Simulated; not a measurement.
How much do the gradients of CaF2 with Mn replacing Ca depend on the method?

Cell: a supercell of CaF2 (fluorite type, Fm-3m) built from a refined structure from the COD, with the ions relaxed around the defect (PBE).

```cif
data_Ca7MnF16
_symmetry_space_group_name_H-M 'Fm-3m'
_symmetry_Int_Tables_number 225
_cell_length_a 10.9240
_cell_length_b 10.9240
_cell_length_c 10.9240
_cell_angle_alpha 90.000
_cell_angle_beta 90.000
_cell_angle_gamma 90.000
loop_
_atom_site_label
_atom_site_type_symbol
_atom_site_symmetry_multiplicity
_atom_site_Wyckoff_symbol
_atom_site_fract_x
_atom_site_fract_y
_atom_site_fract_z
Mn Mn 4 a 0.0000 0.0000 0.0000
Ca2 Ca 24 d 0.2500 0.2500 0.0000
Ca8 Ca 4 b 0.5000 0.5000 0.5000
F9 F 32 f 0.1222 0.1222 0.1222
F12 F 32 f 0.6257 0.3743 0.3743
```

One atom of each set is listed; the run and its k-mesh use a cell of 24 atoms with edges of 7.72, 7.72, 7.72 Å.

First run. Computed with an electronic-structure code: DFT, PBE, plane waves and PAW, scalar-relativistic, collinear spin, 420 eV cutoff, Γ-centred 3×3×3 k-points, Fermi–Dirac smearing 0.01 eV. Start moments as typed (μB): 5 on each Mn, none on the rest.

```tsv
site	V_zz (10²¹ V/m²)	η	m (μB)
Mn	0.00	–	4.39
Ca2	0.30	0.03	0.00
F9	2.16	0.00	0.02
F12	0.24	0.00	0.00
```

Second run. The same atoms and settings, except that a Hubbard term is added (U = 3.9 eV on Mn d).

Q: What does the second run give?

A: 

```
site  V_zz     η  change of V_zz  m (μB)
  Mn  0.00     –            0.00    4.44
 Ca2  0.29  0.00           -0.01    0.00
  F9  1.96  0.00           -0.20    0.01
 F12  0.24  0.00            0.00    0.00
```

The largest change of V_zz is on F9, from 2.16 to 1.96. In per cent, |V_zz| changes by -9 on F (all sites that start above 0.5). Other sites without a gradient aren't listed.

The defect repeats with the cell of 24 atoms, so it feels its images: sites between two images don't show the values beside a lone defect, and zeros or small values of η there can come from the images' arrangement. The relaxation keeps the site symmetry m-3m of the start, so the impurity can't leave its site; a start off the site could end lower.

Of two timed runs behind this (inputs of 24 atoms), the shorter needed 60 s of wall time and the longer 94 s, on one thread of Arm Neoverse V1. Launch command: `dft run input.yaml --threads 1 --pin off --max-ram 3072MiB --backend cpu --events-out ev --progress --plain --runs-dir out`. The hosts were shared with other jobs. The program was a development build.
